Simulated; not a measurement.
Two states of CrF3

```yaml
crystal:
  lattice:
    - [2.49473, 1.44034, 4.48035]
    - [-2.49473, 1.44034, 4.48035]
    - [0.00000, -2.88067, 4.48035]
  atoms:
    - { symbol: Cr, position: [0.00000, 0.00000, 0.00000] }
    - { symbol: Cr, position: [0.50000, 0.50000, 0.50000] }
    - { symbol: F, position: [0.87710, 0.62290, 0.25000] }
    - { symbol: F, position: [0.25000, 0.87710, 0.62290] }
    - { symbol: F, position: [0.62290, 0.25000, 0.87710] }
    - { symbol: F, position: [0.12290, 0.37710, 0.75000] }
    - { symbol: F, position: [0.75000, 0.12290, 0.37710] }
    - { symbol: F, position: [0.37710, 0.75000, 0.12290] }
```

Method: PBE, with U_eff = 1.26 eV on Cr d (all-electron-ortho-atomic projectors); PAW, plane waves to 420 eV, 5×5×5 Γ-centred mesh, cold occupations (width 0.0523 eV), atoms fixed.

State A: Cr1 up, Cr2 up (collinear spin). State B: Cr1 down, Cr2 up (collinear spin).

**Question.** Compare the two self-consistent states.

**Answer.** They are level within 1 meV an atom.

| state | free energy (meV/atom) | largest moment in a small sphere (μB) | net moment (μB/cell) | gap on mesh (eV) | pressure (GPa) | largest force (eV/Å) |
| --- | --- | --- | --- | --- | --- | --- |
| A | 0.9 | 2.42 | 6.00 | 1.74 | 0.6 | 0.01 |
| B | 0.0 | 2.37 | 0.00 | 2.49 | 0.1 | 0.07 |

Origin: a database entry at a rescaled volume. Caveats: an odd or shifted mesh can miss the band edges, so this level's true gap may be smaller.

Of two timed runs behind this (inputs of 8 atoms), the shorter took 48 s of wall time and the longer 1.7 min, on one thread (processor not recorded). The program was a development build.
